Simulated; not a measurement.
## MoP4 (C2/c) under several functionals

Plane-wave DFT with scalar-relativistic PAW potentials. The same structure was relaxed (cell and atoms, symmetry kept) in separate runs at each level. No spin polarisation.

```tsv
level	cutoff (eV)	k mesh	V (Å³/atom)	a (Å)	b (Å)	c (Å)	β (°)
PBE+D3(BJ)	420	8×8×8	15.837	5.287	11.093	5.765	110.492
PBEsol	420	8×8×8	15.921	5.294	11.114	5.778	110.509
r2SCAN	500	8×8×8	16.287	5.324	11.167	5.861	110.799
PBE	420	8×8×8	16.419	5.342	11.213	5.860	110.689
```

**Question.** Where does LDA (420 eV, k mesh 8×8×8) fall?

**Answer.** V (Å³/atom) 15.685, a (Å) 5.268, b (Å) 11.058, c (Å) 5.749, β (°) 110.500. Its volume is the smallest of the set. The usual order of volumes, LDA < PBEsol < PBE, holds here (15.685, 15.921, 16.419 Å³/atom). As a rule LDA overbinds; PBEsol, built on the gradient expansion of slowly varying densities, lies between LDA and PBE; PBE's stronger gradient term for exchange weakens bonds. Adding D3 to PBE changes the volume by -3.5 %; the term is attractive, so it pulls cells in. In metals the pairwise form ignores screening by the conduction electrons, so it can pull in too far. r2SCAN lies 0.8 % under PBE in volume.

Time and hardware: 5 timed runs behind this (inputs of 10 atoms) took 2.2 to 5.9 min of wall time each (median 2.6 min), on 2 to 4 threads of Arm Neoverse V2 or Intel Xeon at 2.5 GHz (Skylake/Cascade Lake). The hosts were shared, and the program was a development build.
